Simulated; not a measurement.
# Sensitivity of the gradients in Li₈CeO₆ to the input

Cell: a computed structure from the Materials Project (it need not be an observed phase).

```cif
data_Li8CeO6
_symmetry_space_group_name_H-M 'R-3:H'
_symmetry_Int_Tables_number 148
_cell_length_a 5.5673
_cell_length_b 5.5673
_cell_length_c 16.0345
_cell_angle_alpha 90.000
_cell_angle_beta 90.000
_cell_angle_gamma 120.000
loop_
_atom_site_label
_atom_site_type_symbol
_atom_site_symmetry_multiplicity
_atom_site_Wyckoff_symbol
_atom_site_fract_x
_atom_site_fract_y
_atom_site_fract_z
Li1 Li 6 c 0.0000 0.0000 0.3549
Li2 Li 18 f 0.9613 0.3152 0.5425
Ce Ce 3 a 0.0000 0.0000 0.0000
O O 18 f 0.6611 0.9792 0.5808
```

One atom of each set is listed; the run and its k-mesh use a cell of 15 atoms with edges of 6.24, 6.24, 6.24 Å.

Reference run. Method: Kohn–Sham DFT, PBE, plane waves and PAW, scalar-relativistic, 420 eV cutoff, Γ-centred 5×5×5 k-points, Fermi–Dirac smearing 0.02 eV.

Q: The input is changed as follows: `hamiltonian.hubbard`: not typed → {sites: [{species: Ce, l: f, u_eff: 1.0}], double_counting: amf}. What happens to V_zz (10²¹ V/m²) and η?

A: 

```json
{"site": "Li1", "V_zz reference": "0.066", "η reference": "0.00", "V_zz changed": "0.066", "η changed": "0.00"}
{"site": "Li2", "V_zz reference": "-0.12", "η reference": "0.59", "V_zz changed": "-0.12", "η changed": "0.59"}
{"site": "Ce", "V_zz reference": "-11.63", "η reference": "0.00", "V_zz changed": "-11.71", "η changed": "0.00"}
{"site": "O", "V_zz reference": "-1.64", "η reference": "0.32", "V_zz changed": "-1.59", "η changed": "0.32"}
```

The largest change of V_zz is on Ce, from -11.63 to -11.71. In per cent, |V_zz| changes by +1 on Ce, -3 on O (all sites that start above 0.5). SCF iterations: 6 and 11.

On the reference run: Without spin–orbit coupling the gradients at and beside Ce can be off by some per cent, at some sites by more. With these PAW files V_zz is typically within 2 to 3 % of all-electron values, but misses above 10 % occur on Li.

Cost: of two timed runs behind this (inputs of 15 atoms), the shorter took 16 s of wall time and the longer 22 s, on one thread of Arm Neoverse V2. Launch command: `dft run input.yaml --threads 1 --pin off --max-ram 2560MiB --backend cpu --events-out ev --progress --plain --runs-dir out`. The hosts were shared with other jobs. The program was a development build.
